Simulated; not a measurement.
**Replacing As by P in K4BeAs2**

```
As K Be
1.0
     5.71778    0.00000    0.00000
    -2.85889    4.95174    0.00000
     0.00000   -3.30116    8.57189
As K Be
2 4 1
Cartesian
  0.0000 0.0000 2.0277
  2.8589 1.6506 6.5442
  0.0000 3.3012 1.1131
  2.8589 -1.6506 7.4587
  0.0000 0.0000 5.3648
  2.8589 1.6506 3.2071
  0.0000 0.0000 0.0000
```

Computed with plane-wave PAW DFT: PBEsol, 420 eV cutoff, 6×6×6 Γ-centred mesh, fermi-dirac occupations of width 0.100 eV. Spin: none. Single points at fixed atoms.

Now every As is replaced by P on the same fractional sites, and the cell goes from 34.67 to 33.57 Å³ an atom (a = 5.657 Å, b = 5.657 Å, c = 9.088 Å, α = 108.13°, β = 90.00°, γ = 120.00°; 6×6×6 Γ-centred mesh, methfessel-paxton occupations of width 0.075 eV).

What changes?

The runs give:

```json
{"quantity": "gap on the mesh (eV)", "K4BeAs2": "0.82", "K4BeP2": "0.99"}
{"quantity": "pressure (GPa)", "K4BeAs2": "-0.1", "K4BeP2": "-1.2"}
{"quantity": "formation energy (eV/atom)", "K4BeAs2": "-0.381", "K4BeP2": "-0.357"}
```

Mean Bader charges in e: As -2.14 becomes P -2.17; K +0.72 → +0.73, Be +1.38 → +1.42. P is about as electronegative as As (Pauling 2.19 against 2.18), and the charges barely move. The gap on the mesh goes from 0.82 to 0.99 eV.

Origins: K4BeAs2, a known structure type with other elements put in, at an estimated volume; K4BeP2, a database entry at a slightly scaled volume. An invented cell need not be a known compound.

Caveats: atoms and cells are not relaxed; pressure is positive in compression; a dash marks a value that doesn't apply or isn't given.

Cost: of two timed runs behind this (inputs of 7 atoms), the shorter needed 48 s of wall time and the longer 1.9 min, on one thread (processor not recorded). The program was a development build.
